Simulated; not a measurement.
Input and command of a calculation (plane waves; scalar-relativistic PAW potentials unless the input names others):

```yaml
crystal:
  lattice:
    - [14.6, 0.0, 0.0]
    - [0.0, 14.1, 0.0]
    - [0.0, 0.0, 5.9155181564]
  atoms:
    - { symbol: Li, position: [0.3089998629, 0.3287233919, 0.0] }
    - { symbol: Li, position: [0.3089998629, 0.6712766081, 0.0] }
    - { symbol: Li, position: [0.5955000686, 0.5, 0.0] }
    - { symbol: Li, position: [0.5, 0.3287233919, 0.3333333333] }
    - { symbol: Li, position: [0.5, 0.6712766081, 0.3333333333] }
    - { symbol: Li, position: [0.4044999314, 0.5, 0.6666666667] }
    - { symbol: Li, position: [0.6910001371, 0.3287233919, 0.6666666667] }
    - { symbol: Li, position: [0.6910001371, 0.6712766081, 0.6666666667] }
    - { symbol: Mg, position: [0.4044999314, 0.5, 0.1666666667] }
    - { symbol: Mg, position: [0.3089998629, 0.3287233919, 0.5] }
    - { symbol: Mg, position: [0.3089998629, 0.6712766081, 0.5] }
    - { symbol: Mg, position: [0.6910001371, 0.3287233919, 0.1666666667] }
    - { symbol: Mg, position: [0.6910001371, 0.6712766081, 0.1666666667] }
    - { symbol: Mg, position: [0.5955000686, 0.5, 0.5] }
    - { symbol: Mg, position: [0.5, 0.3287233919, 0.8333333333] }
    - { symbol: Mg, position: [0.5, 0.6712766081, 0.8333333333] }
basis:
  ecutwfc: "350 eV"
kpoints:
  mp_grid: { grid: [1, 1, 6] }
hamiltonian:
  xc: pbesol
scf:
  occupations: { method: gaussian, width: 0.05 }
output:
  forces: true
  eigenvalues: true
  stress: true
relax:
  adjacent_minimum: "off"
  f_tol: 0.02
  max_steps: 45
  cell: { fix: [a, b, alpha, beta, gamma], stress_tol: 0.03 }
total_charge: -1
```

```bash
dft run input.yaml --threads 4 --pin off --max-ram 9216MiB --backend cpu --events-out ev --progress --plain --runs-dir out
```

Abridged log:
```
Warning: basis.ecutwfc = 350 eV is below the records' recommended 420 eV, and the density's cutoff is lower with it unless basis.ecutrho_ratio is high enough to keep the records' density cutoff: compare with a run at a higher cutoff
Basis set: ecut = 350 eV, 18093 PW (Γ), exchange–correlation on 180×180×80 points (8 copies of the dense FFT grid, shifted against one another)
Bands: 69, of which v1, the nominal top of the filled ones, is band 53 counted from 1 (52 counted from 0)
Symmetry: 4 space group operations
k-points: 4 of 6
SCF iter   1: F=—  HF=-16917.486281 eV  |F-HF|=—  |Δ(HF+E_count)|=         —  Δρ=1.50e-2  dr2=2.76e1  ethr=1.77e-3  ⟨swp⟩=13.5  Hψ=1493  notcnv=0
SCF iter   2: F=—  HF=-16914.069243 eV  |F-HF|=—  |Δ(HF+E_count)|=    3.42e0  Δρ=7.62e-3  dr2=3.86e0  ethr=1.77e-3  ⟨swp⟩=4.0  Hψ=634  notcnv=0  defer=29
SCF iter   3: F=—  HF=-16913.806054 eV  |F-HF|=—  |Δ(HF+E_count)|=   2.63e-1  Δρ=3.96e-3  dr2=3.96e-1  ethr=1.77e-3  ⟨swp⟩=3.0  Hψ=459  notcnv=0  defer=29
SCF iter   4: F=—  HF=-16913.720490 eV  |F-HF|=—  |Δ(HF+E_count)|=   8.56e-2  Δρ=1.26e-3  dr2=6.82e-2  ethr=3.78e-4  ⟨swp⟩=3.0  Hψ=592  notcnv=0  defer=31
SCF iter   5: F=—  HF=-16913.713886 eV  |F-HF|=—  |Δ(HF+E_count)|=   6.60e-3  Δρ=3.03e-4  dr2=3.47e-3  ethr=6.49e-5  ⟨swp⟩=3.0  Hψ=510  notcnv=0  defer=31
SCF iter   6: F=—  HF=-16913.714664 eV  |F-HF|=—  |Δ(HF+E_count)|=   7.78e-4  Δρ=1.06e-4  dr2=4.45e-4  ethr=3.31e-6  ⟨swp⟩=2.0  Hψ=302  notcnv=0  defer=31
SCF iter   7: F=—  HF=-16913.714817 eV  |F-HF|=—  |Δ(HF+E_count)|=   1.53e-4  Δρ=4.26e-5  dr2=7.01e-5  ethr=4.24e-7  ⟨swp⟩=2.0  Hψ=296  notcnv=0  defer=31
SCF iter   8: F=—  HF=-16913.714743 eV  |F-HF|=—  |Δ(HF+E_count)|=   7.35e-5  Δρ=1.46e-5  dr2=4.92e-6  ethr=6.68e-8  ⟨swp⟩=3.0  Hψ=463  notcnv=0  defer=31
   ...
SCF iter   2: F=—  HF=-16914.035858 eV  |F-HF|=—  |Δ(HF+E_count)|=   1.23e-2  Δρ=2.83e-5  dr2=2.43e-4  ethr=2.53e-7  ⟨swp⟩=4.0  Hψ=623  notcnv=0  defer=4
SCF iter   3: F=—  HF=-16914.034775 eV  |F-HF|=—  |Δ(HF+E_count)|=   1.08e-3  Δρ=1.82e-5  dr2=4.71e-5  ethr=2.32e-7  ⟨swp⟩=2.2  Hψ=351  notcnv=0  defer=4
SCF iter   4: F=—  HF=-16914.035269 eV  |F-HF|=—  |Δ(HF+E_count)|=   4.94e-4  Δρ=1.15e-5  dr2=1.38e-5  ethr=4.48e-8  ⟨swp⟩=2.0  Hψ=301  notcnv=0  defer=4
SCF iter   5: F=—  HF=-16914.035881 eV  |F-HF|=—  |Δ(HF+E_count)|=   6.12e-4  Δρ=2.73e-6  dr2=6.53e-7  ethr=1.31e-8  ⟨swp⟩=2.8  Hψ=373  notcnv=0  defer=4
SCF iter   6: F=—  HF=-16914.035866 eV  |F-HF|=—  |Δ(HF+E_count)|=   1.52e-5  Δρ=7.31e-7  dr2=9.81e-9  ethr=6.22e-10  ⟨swp⟩=2.0  Hψ=314  notcnv=0  defer=4
SCF iter   7: F=—  HF=-16914.035866 eV  |F-HF|=—  |Δ(HF+E_count)|=   2.91e-8  Δρ=2.91e-7  dr2=1.19e-8  ethr=9.34e-12  ⟨swp⟩=3.0  Hψ=499  notcnv=0  defer=4
SCF iter   8: F=—  HF=-16914.035866 eV  |F-HF|=—  |Δ(HF+E_count)|=   1.38e-8  Δρ=7.48e-8  dr2=6.48e-10  ethr=9.34e-12  ⟨swp⟩=2.0  Hψ=314  notcnv=0  defer=4
SCF iter   9: F=-16914.035866 eV  HF=-16914.035866 eV  |F-HF|=1.82e-11  |Δ(HF+E_count)|=  3.24e-10  Δρ=2.22e-8  dr2=4.64e-11  ethr=1.00e-12  ⟨swp⟩=13.8  Hψ=1273  notcnv=0
SCF 9 converged in 9 iterations: F = -16914.035866 eV  dr2 = 4.64e-11
SCF converged after 9 iterations
Free energy (F): -16914.035866 eV
Harris-Foulkes:  -16914.035866 eV  (|F-HF|=1.82e-11)
Internal energy: -16914.027962 eV  (E = F + TS)
E sigma→0 (E₀):  -16914.031914 eV
Entropy (-TS):   -0.007904 eV (-0.494 meV/atom)
Fermi energy:    -0.899600 eV
--- Forces (eV/Å), atoms counted from 1 ---
  atom   1  Li     0.00081041    -0.00031982    -0.00087627
  atom   2  Li     0.00081041     0.00031982    -0.00087627
  atom   3  Li     0.00031926     0.00000000     0.01151654
  atom   4  Li     0.00000000    -0.00379787     0.00000000
  atom   5  Li     0.00000000     0.00379787     0.00000000
  atom   6  Li    -0.00031926     0.00000000    -0.01151654
  atom   7  Li    -0.00081041    -0.00031982     0.00087627
  atom   8  Li    -0.00081041     0.00031982     0.00087627
  atom   9  Mg     0.00147655     0.00000000     0.00547960
  atom  10  Mg     0.00070362     0.00180056     0.00071314
  atom  11  Mg     0.00070362    -0.00180056     0.00071314
  atom  12  Mg    -0.00070362     0.00180056    -0.00071314
  atom  13  Mg    -0.00070362    -0.00180056    -0.00071314
  atom  14  Mg    -0.00147655     0.00000000    -0.00547960
  atom  15  Mg     0.00000000    -0.00276879     0.00000000
  atom  16  Mg     0.00000000     0.00276879     0.00000000
--- Stress (GPa, compression-positive) ---
       -0.177705       0.000000       0.004248
        0.000000      -0.136644       0.000000
        0.004248       0.000000       0.022779
  P = ⅓ Tr σ = -0.0972 GPa (-0.972 kbar)
--- Relaxed structure (8 steps of the walk, 6 accepted, 1 SCFs on fresh bases) ---
  F+E_penalty+E_count = -16914.03586562 eV   max|allowed force component| = 1.152e-2 eV/Å   (the final SCF, on the basis selected at the relaxed cell)
  cell:  # Å, volume = 1250.6748 Å³
    - [14.6, 0.0, 2.22088521e-113]
    - [0.0, 14.1, 0.0]
    - [8.99841563e-114, 0.0, 6.07536561]
  atoms:
    - { symbol: Li, position: [0.31039229, 0.34328834, 0.00479008] }
    - { symbol: Li, position: [0.31039229, 0.65671165, 0.00479008] }
    - { symbol: Li, position: [0.60153542, 0.5, -0.03290667] }
    - { symbol: Li, position: [0.50000000, 0.31446859, 0.33333333] }
    - { symbol: Li, position: [0.50000000, 0.68553140, 0.33333333] }
    - { symbol: Li, position: [0.39846457, 0.5, 0.69957334] }
    - { symbol: Li, position: [0.68960770, 0.34328834, 0.66187658] }
    - { symbol: Li, position: [0.68960770, 0.65671165, 0.66187658] }
    - { symbol: Mg, position: [0.41869735, 0.5, 0.18641258] }
    - { symbol: Mg, position: [0.32207374, 0.34076664, 0.50239635] }
    - { symbol: Mg, position: [0.32207374, 0.65923335, 0.50239635] }
    - { symbol: Mg, position: [0.67792625, 0.34076664, 0.16427031] }
    - { symbol: Mg, position: [0.67792625, 0.65923335, 0.16427031] }
    - { symbol: Mg, position: [0.58130264, 0.5, 0.48025407] }
    - { symbol: Mg, position: [0.50000000, 0.34141208, 0.83333333] }
    - { symbol: Mg, position: [0.50000000, 0.65858791, 0.83333333] }
```

Apart from outputs and empty bands, the input differs from a reference run on usual settings in total_charge: not typed → -1; basis.ecutwfc: 420 → "350 eV". The reference, at the same start, ended its own course with a relaxed volume of 80.78 Å³/atom, pressure 0.00 GPa (averaged over a cell that holds vacuum), largest force 0.010 eV/Å, no gap on the mesh. This run converged in 71 SCF iterations over all its steps (reference: 123) with a total energy on another zero, a relaxed volume of 78.17 Å³/atom, pressure -0.10 GPa (with the neutralising background of the charged cell) (averaged over a cell that holds vacuum), largest force 0.012 eV/Å, no gap on the mesh. Its cutoff is looser than usual. The Hamiltonian differs as well, so the change in the result can't be put down to that alone.

It took 18 s on 4 threads of AMD EPYC 9R45 (Zen 5) (shared host), peak memory 1.7 GiB.